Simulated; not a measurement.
**ZnIn2O4: the band gap up the ladder of functionals**

An exercise on one series of results from a longer session: the logs are not shown, and one member is left open.

Code: an electronic-structure code. PAW datasets, plane waves. Computed at 0 K without zero-point motion; spin polarisation is off.

### The cell

The cell was relaxed beforehand with r2SCAN.

It is cubic, Fd-3m (No. 227); a = 8.925 Å in the conventional setting, 12.70 Å³ an atom. Near Zn stand 4 O at 2.02 Å; near In stand 6 O at 2.18 Å; near O stand 1 Zn at 2.02 Å and 3 In at 2.18 Å.

Coordinates:

```cif
data_structure
_symmetry_space_group_name_H-M 'Fd-3m:1'
_symmetry_Int_Tables_number 227
_cell_length_a 8.9251
_cell_length_b 8.9251
_cell_length_c 8.9251
_cell_angle_alpha 90.000
_cell_angle_beta 90.000
_cell_angle_gamma 90.000
_cell_volume 710.94
loop_
_atom_site_label
_atom_site_type_symbol
_atom_site_symmetry_multiplicity
_atom_site_Wyckoff_symbol
_atom_site_fract_x
_atom_site_fract_y
_atom_site_fract_z
_atom_site_occupancy
Zn1 Zn 8 b 0.25000 0.75000 0.25000 1
In1 In 16 c 0.87500 0.87500 0.12500 1
O1 O 32 e 0.38098 0.88098 0.38098 1
```

The first run:

input.yaml

```yaml
crystal:
  lattice:
    - [0.0, 4.4625370742, 4.4625370742]
    - [4.4625370742, 0.0, 4.4625370742]
    - [4.4625370742, 4.4625370742, 0.0]
  atoms:
    - { symbol: Zn, position: [0.25, 0.25, 0.25] }
    - { symbol: Zn, position: [0.0, 0.0, 0.0] }
    - { symbol: In, position: [0.625, 0.625, 0.125] }
    - { symbol: In, position: [0.625, 0.125, 0.625] }
    - { symbol: In, position: [0.125, 0.625, 0.625] }
    - { symbol: In, position: [0.625, 0.625, 0.625] }
    - { symbol: O, position: [0.38097655, 0.38097655, 0.38097655] }
    - { symbol: O, position: [0.8570703499, 0.38097655, 0.38097655] }
    - { symbol: O, position: [0.38097655, 0.8570703499, 0.38097655] }
    - { symbol: O, position: [0.38097655, 0.38097655, 0.8570703499] }
    - { symbol: O, position: [0.86902345, 0.86902345, 0.3929296501] }
    - { symbol: O, position: [0.86902345, 0.3929296501, 0.86902345] }
    - { symbol: O, position: [0.86902345, 0.86902345, 0.86902345] }
    - { symbol: O, position: [0.3929296501, 0.86902345, 0.86902345] }
kpoints:
  mp_grid: { grid: [6, 6, 6] }
  band_path:
    path:
      - [[0.0, 0.0, 0.0], [0.5, 2.569073798887e-35, 0.5], [0.625, 0.25, 0.625]]
      - [[0.375, 0.375, 0.75], [0.0, 0.0, 0.0], [0.5, 0.5, 0.5], [0.5, 0.25, 0.75], [0.5, 2.569073798887e-35, 0.5]]
    npoints: 10
hamiltonian:
  xc: pbe
scf:
  occupations: { method: fermi_dirac, width: 0.02 }
  n_extra_bands: 7
output:
  forces: true
  stress: true
  eigenvalues: true
```

Steps of the session up to this table: PBE band path; r2SCAN at the same geometry; HSE06 at the same geometry; Single point with PBE+SOC; Single point with PBE0.

One table of the session follows, with a row left open; its other results are not shown here.

| level | gap (eV) |
| --- | --- |
| PBE | 1.38 |
| r2SCAN | 1.92 |
| HSE06 | 2.95 |
| PBE+SOC | 1.38 |
| PBE0 | ? |

**Question.** Estimate the row for PBE0.

**Answer.** gap (eV): 3.64. In the column «gap (eV)» it is the highest.

Meshes: PBE 6×6×6, r2SCAN 6×6×6, HSE06 4×4×4, PBE+SOC 6×6×6, PBE0 4×4×4

PBE+SOC gives the least gap, 1.38 eV, and PBE0 the largest, 3.64 eV. PBE reaches 47 % of the HSE06 value, and r2SCAN 65 %. PBE0 lies 0.69 eV above HSE06, which differs from it by screening the long-range exchange.

Limits of these values: Warnings in the runs' records: stress scf threshold loose, stress exchange threshold loose.

Cost: 5 timed runs behind this (inputs of 14 atoms) needed 4.7 s to 1.8 min of wall time each (median 14 s), on one NVIDIA H100 GPU, with 2 threads of AMD EPYC 7R13 (Zen 3). For example: PBE band structure, 4.7 s; r2SCAN single point, 12 s; HSE06 single point, 1.8 min; PBE0 single point, 1.8 min. The times give a sense of scale, and aren't a controlled comparison. The hosts were shared, and the program was a development build.
